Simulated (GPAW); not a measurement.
## Ga: relaxation of cell and atoms with PBEsol

Crystal: Ga.

```
Ga
1.0
    -1.38440    1.38440    2.31122
     1.38440   -1.38440    2.31122
     1.38440    1.38440   -2.31122
Ga
1
Direct
  0.00000 0.00000 0.00000
```

This isn't the form of Ga at room conditions, which is orthorhombic.

```json
{
 "Program": "GPAW 26.7.0",
 "Task": "relaxation of cell and atoms",
 "Functional": "PBEsol",
 "Potentials or basis": "PAW data sets generated in the run's folder for this functional",
 "Cutoff": "600 eV",
 "Basis": "pw",
 "k mesh": "13 × 13 × 13",
 "Occupations": "fermi-dirac, width 0.05 eV",
 "Spin": "no spin polarisation",
 "Maxiter": "150",
 "Optimizer": "BFGS",
 "Fmax": "0.02 eV/Å",
 "Max steps": "60",
 "Convergence": "density=1e-05 forces=0.0001"
}
```

* Relaxed volume: 17.69 Å³/atom
* Relaxed cell: a = 3.003 Å, b = 3.003 Å, c = 3.003 Å, α = 124.44°, β = 124.44°, γ = 82.47°
* Space group after relaxing (to 0.05 Å): I4/mmm (No. 139)
* Energy gained by relaxing: 0.3 meV/atom
* Ionic steps: 6
* Pressure after relaxing: 0.1 GPa
* Band gap on the k mesh: none (metal or under the smearing width)

Stress tensor (GPa, compression positive):
```
 0.12  0.00  0.00
 0.00  0.12  0.00
 0.00  0.00 -0.02
```

Step by step:
| step | energy change (eV) | largest force (eV/Å) | pressure (GPa) | volume (Å³) |
| --- | --- | --- | --- | --- |
| 1 | 0.0000 | 0.0000 | 0.07 | 17.72 |
| 2 | 0.0000 | 0.0000 | 0.04 | 17.72 |
| 3 | -0.0002 | 0.0000 | -0.14 | 17.76 |
| 4 | -0.0002 | 0.0000 | -0.16 | 17.76 |
| 5 | -0.0002 | 0.0000 | -0.13 | 17.74 |
| 6 | -0.0003 | 0.0000 | 0.07 | 17.69 |

Final structure:
```
Ga
1.0
    -1.39961    1.39961    2.25803
     1.39961   -1.39961    2.25803
     1.39961    1.39961   -2.25803
Ga
1
Cartesian
  0.0000 0.0000 0.0000
```

Levels at points of the mesh, in eV from the Fermi level:
```tsv
k point	band 1	band 2	band 3	band 4
(0.00, 0.00, 0.00)	-11.48	13.03	13.09	13.09
```

Run time: 100 s on 1 thread of Arm Neoverse V1, on a shared host, peak memory 0.19 GiB.

Caveat: the real-space grid changes only in steps as the cell moves.
